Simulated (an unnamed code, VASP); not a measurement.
# Two plane-wave programs on MgF2

```xyz
12
Lattice="4.9548 0.0000 0.0000 0.0000 4.9548 0.0000 0.0000 0.0000 4.9548" Properties=species:S:1:pos:R:3 pbc="T T T"
Mg    0.0000    2.4774    2.4774
Mg    2.4774    2.4774    0.0000
Mg    2.4774    0.0000    2.4774
Mg    0.0000    0.0000    0.0000
F     1.6850    0.7924    4.1624
F     0.7924    4.1624    1.6850
F     4.1624    1.6850    0.7924
F     3.2698    3.2698    3.2698
F     1.6850    1.6850    1.6850
F     0.7924    3.2698    4.1624
F     4.1624    0.7924    3.2698
F     3.2698    4.1624    0.7924
```

Alike in both runs: functional PBEsol; k mesh 6 × 6 × 6; occupations gaussian, width 0.02 eV; no spin polarisation.

The unnamed code relaxed the structure, and its values are those at the end. VASP's run is a single point on that final structure, the one shown.

```csv
,VASP,unnamed code
version,VASP 6.6.1,unnamed code
potentials or method,"VASP PAW PBE potentials, release 64 (Mg, F)","scalar-relativistic, plane waves, PAW"
plane-wave cutoff (eV),520,420
valence electrons in the cell,64,96
```

The unnamed code gave:

* gap on the k mesh at the Fermi level (eV): 6.81
* least direct gap on the mesh (eV): 6.81
* pressure (GPa): 0.0

Question: What did VASP give for the same quantities?

Answer: gap on the k mesh at the Fermi level (eV): 6.78; least direct gap on the mesh (eV): 6.78; pressure (GPa): -1.0.

The two sets of potentials don't hold the same shells in valence. The unnamed code warned: «pseudo_functional_mismatch».

Caveats: the PAW data sets were made with another functional, which shifts forces and pressure a little (VASP). A k mesh can miss the band edges.

Cost of the runs:

|  | unnamed code | VASP |
| --- | --- | --- |
| wall time | 5.9 s | not given |
| run on | 8 threads | 1 core |
| processor | Intel Xeon 6975P-C (Granite Rapids) | Intel Xeon Platinum 8375C (Ice Lake) |
| launch command | `dft run input.yaml --threads 8 --pin off --max-ram 22528MiB --backend cpu --events-out ev --progress --plain --runs-dir out` | `mpirun -np 1 vasp_std > vasp.out` |

Each time is that of a single run on a host shared with other jobs, which can slow it. The unnamed code's time covers its whole relaxation, of 7 steps. The unnamed code was a development build.
